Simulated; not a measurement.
**BeSO₄ (I-4)**

The calculation used DFT PBE, scalar-relativistic, plane waves, PAW.

Plane waves to 420 eV, a k mesh through Γ of 8×8×8 on the computed 6-atom cell and Gaussian smearing (0.02 eV); no spin polarisation.

The structure is relaxed at this level of theory with its symmetry kept. Whether it is the stable form of this composition wasn't checked.

```yaml
crystal:
  lattice:
    - [-2.30207, 2.30207, 3.48912]
    - [2.30207, -2.30207, 3.48912]
    - [2.30207, 2.30207, -3.48912]
  atoms:
    - { symbol: Be, position: [0.75000, 0.25000, 0.50000] }
    - { symbol: S, position: [0.00000, 0.00000, 0.00000] }
    - { symbol: O, position: [0.35416, 0.99196, 0.10614] }
    - { symbol: O, position: [0.00804, 0.11417, 0.36220] }
    - { symbol: O, position: [0.88583, 0.24803, 0.89386] }
    - { symbol: O, position: [0.75197, 0.64584, 0.63780] }
```

- Space group: I-4 (No. 82)
- Volume per atom: 12.33 Å³
- Formation energy from the elements' standard states (uncorrected): -1.814 eV/atom
- Kohn–Sham band gap: 6.90 eV
- Löwdin character of the top 1 eV of the valence band: O 2p 98 %
- Löwdin character of the lowest 1 eV of the conduction band: Be 2s 35 %, S 3s 20 %, O 2s 19 %, O 2p 12 %, unprojected 13 %
- Bader charges (e): Be (1 in the cell) 1.76, S (1 in the cell) 3.95, O (4 in the cell) -1.43

Cost: 1 run of about 2.4 core-minutes, on Arm Neoverse V2 (shared hosts).